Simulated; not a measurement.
## ZrO2 with Ti replacing Zr: gradients before and after relaxing the atoms

Start: a supercell of ZrO2 (fluorite type, Fm-3m) built from a structure deposited in the COD (the entry's cell lengths or inner coordinates differ somewhat from later room-temperature determinations), with all atoms left at the host's positions.

Space group Fm-3m (No. 225); a = 10.1400 Å.

| site | Wyckoff | site symmetry | x | y | z |
| --- | --- | --- | --- | --- | --- |
| Ti | 4a | m-3m | 0.0000 | 0.0000 | 0.0000 |
| Zr2 | 24d | m.mm | 0.2500 | 0.2500 | 0.0000 |
| Zr8 | 4b | m-3m | 0.5000 | 0.5000 | 0.5000 |
| O9 | 32f | .3m | 0.1250 | 0.1250 | 0.1250 |
| O12 | 32f | .3m | 0.6250 | 0.3750 | 0.3750 |

One atom of each set is listed; the run and its k-mesh use a cell of 24 atoms with edges of 7.17, 7.17, 7.17 Å.

Level of theory: DFT, PBE, plane waves and PAW, scalar-relativistic, 420 eV cutoff, Γ-centred 3×3×3 k-points, Fermi–Dirac smearing 0.01 eV.

The largest force at the start is 0.90 eV/Å. Relaxing the ions at fixed cell moves them by 0.049 Å at most (atom 24, O) and 0.029 Å rms. End positions:

Ti (0.0000, 0.0000, 0.0000)
Zr2 (0.2500, 0.2500, 0.0000)
Zr8 (0.5000, 0.5000, 0.5000)
O9 (0.1222, 0.1222, 0.1222)
O12 (0.6256, 0.3744, 0.3744)

| site | moved (Å) | first shell before | first shell after | V_zz before (10²¹ V/m²) | η before |
| --- | --- | --- | --- | --- | --- |
| Ti | 0.000 | 8 O at 2.20 Å | 8 O at 2.15 Å | 0.00 | – |
| Zr2 | 0.000 | 8 O at 2.20 Å | 8 O at 2.19–2.21 Å | -0.39 | 0.49 |
| O9 | 0.049 | 1 Ti at 2.20 Å, 3 Zr at 2.20 Å | 1 Ti at 2.15 Å, 3 Zr at 2.21 Å | 2.35 | 0.00 |
| O12 | 0.011 | 4 Zr at 2.20 Å | 4 Zr at 2.19–2.21 Å | 0.28 | 0.00 |

**Question.** How do the gradients change?

**Answer.** 

```json
{"site": "Ti", "V_zz after": "0.00", "η after": "–", "change of V_zz": "0.00"}
{"site": "Zr2", "V_zz after": "1.05", "η after": "0.16", "change of V_zz": "–"}
{"site": "O9", "V_zz after": "1.99", "η after": "0.00", "change of V_zz": "-0.36"}
{"site": "O12", "V_zz after": "0.63", "η after": "0.00", "change of V_zz": "+0.35"}
```

The largest change of V_zz along a kept axis is on O9, from 2.35 to 1.99. The whole tensor moves most on Zr2, by 0.76 along its most changed direction. In per cent, |V_zz| changes by -15 on O (all sites that start above 0.5). On Zr2 the largest principal value lies along another axis in the second run, so the two V_zz can't be compared directly. Other sites without a gradient aren't listed.

The defect repeats with the cell of 24 atoms, so it feels its images: sites between two images don't show the values beside a lone defect, and zeros or small values of η there can come from the images' arrangement. This high-symmetry form of ZrO2 is unstable when cold, to shifts of the oxygen columns, towards the tetragonal form. The symmetry of the cell holds that distortion back, wholly or in part, and it would change the field gradients, the more the larger the distortion. Without spin–orbit coupling (the program notes it for Zr) the gradients can shift by some per cent, and by up to a factor of two, as the program warns.
Before: The neighbours have not yet relaxed around the defect (largest force 0.90 eV/Å), so a real crystal will differ.
After: The relaxation keeps the site symmetry m-3m of the start, so the impurity can't leave its site; a start off the site could end lower.

Of two timed runs behind this (inputs of 24 atoms), the shorter took 18 s of wall time and the longer 39 s, on one thread of Arm Neoverse V2. Launch command: `dft run input.yaml --threads 1 --pin off --max-ram 2560MiB --backend cpu --events-out ev --progress --plain --runs-dir out`. The machines were shared, so the times are rough. The program was a development build.
